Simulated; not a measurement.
# BaPbO₃: do energies and stresses tell the same story?

All numbers below come from DFT PBE, scalar-relativistic, plane waves, PAW.

Plane waves to 420 eV, a k mesh through Γ of 8×8×8 on the computed 10-atom cell and Gaussian smearing (0.01 eV); no spin polarisation.

Relaxed cell: Imma, a = 6.118 Å, b = 8.652 Å, c = 6.199 Å, α = 90.00°, β = 90.00°, γ = 90.00°, 10 atoms in the primitive cell. Whether it is the stable form of this composition wasn't checked.

Energies at zero smearing and pressures from the stress tensor, at volumes with shape and atoms relaxed:
```tsv
V (Å³/atom)	E − E(first) (meV/atom)	P (GPa)
14.929	0.00	11.71
15.421	-28.65	7.09
15.913	-44.35	3.25
16.406	-49.25	0.04
16.898	-45.15	-2.64
17.390	-33.53	-4.86
18.046	-8.54	-7.24
```

Question: Check P = −dE/dV between neighbouring volumes, and get the bulk modulus from the pressures alone.

Answer: With 1 eV/Å³ = 160.2 GPa:
| middle V (Å³/atom) | −ΔE/ΔV (GPa) | mean P (GPa) |
| --- | --- | --- |
| 15.175 | 9.328 | 9.398 |
| 15.667 | 5.110 | 5.170 |
| 16.159 | 1.595 | 1.644 |
| 16.652 | -1.336 | -1.300 |
| 17.144 | -3.781 | -3.747 |
| 17.718 | -6.101 | -6.050 |

The two differ by 0.07 GPa at most. The mean of two end pressures misses the average over a step by about ΔV² P″/12, up to 0.07 GPa here; with that taken off 0.00 GPa remains. Around V = 16.406 Å³/atom, the two neighbours give B = −V ΔP/ΔV = 16.406 × 5.89 / 0.984 = 98.1 GPa, against B0 = 97.2 GPa from the Birch–Murnaghan fit of the energies.

Spin–orbit coupling is left out, which can shift energies with elements as heavy as these.

Cost: 8 runs of about 43 core-minutes in all, on Arm Neoverse V1 (shared hosts).